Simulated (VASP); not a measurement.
The system is Ge2Os.

```xyz
6
Lattice="4.5006 -1.5570 0.0000 4.5006 1.5570 0.0000 -3.7656 0.0000 6.7350" Properties=species:S:1:pos:R:3 pbc="T T T"
Os    4.6014    0.0000    5.3785
Os    0.6343    0.0000    1.3565
Ge    3.1803    0.0000    0.7312
Ge    2.0553    0.0000    6.0038
Ge   -0.7078    0.0000    3.5833
Ge    5.9434    0.0000    3.1517
```

The cell comes from a database or a generator and needn't be the stable form of this composition.

```yaml
Program: VASP 6.6.1
Task: single point
Functional: PBE
Potentials_or_basis: VASP PAW PBE potentials, release 64 (Os, Ge_d)
Cutoff: 520 eV
k_mesh: 9 × 9 × 4
Occupations: fermi-dirac, width 0.05 eV
Spin: no spin polarisation
```

On this cell: pressure 4.5 GPa; largest force 0.267 eV/Å; band gap on the k mesh none (metal or under the smearing width).

The same run follows on a disturbed copy (atoms moved at random, drawn with an rms of 0.05 Å):

```
Os Ge
1.0
     4.50062   -1.55704    0.00000
     4.50062    1.55704    0.00000
    -3.76559    0.00000    6.73499
Os Ge
2 4
Direct
  0.84260 0.85485 0.79560
  0.15364 0.14564 0.19377
  0.42460 0.37909 0.11743
  0.61261 0.59160 0.88801
  0.14962 0.14637 0.52923
  0.85817 0.86319 0.47198
```

Q: What changes?

A: The energy (extrapolated to zero smearing) moves by +10.6 meV/atom; pressure 4.2 GPa; largest force 0.998 eV/Å; band gap on the k mesh none (metal or under the smearing width).

Forces in eV/Å, atoms in the order of the input:
```
Os  -0.460 -0.392  0.177
Os   0.518 -0.152  0.839
Ge  -0.169  0.324 -0.331
Ge   0.364  0.207 -0.118
Ge  -0.323  0.090  0.017
Ge   0.069 -0.077 -0.584
```

Stress tensor (GPa, compression positive):
```
 5.39 -0.41  0.12
-0.41  3.55 -0.49
 0.12 -0.49  3.80
```

Timing: of two timed runs behind this (PBE single point; inputs of 6 atoms), the shorter took 6.8 min of wall time and the longer 8.9 min, on one MPI rank of Intel Xeon 6975P-C (Granite Rapids). Launch command: `mpirun -np 1 vasp_std > vasp.out`. The hosts were shared with other jobs, which can slow a run.
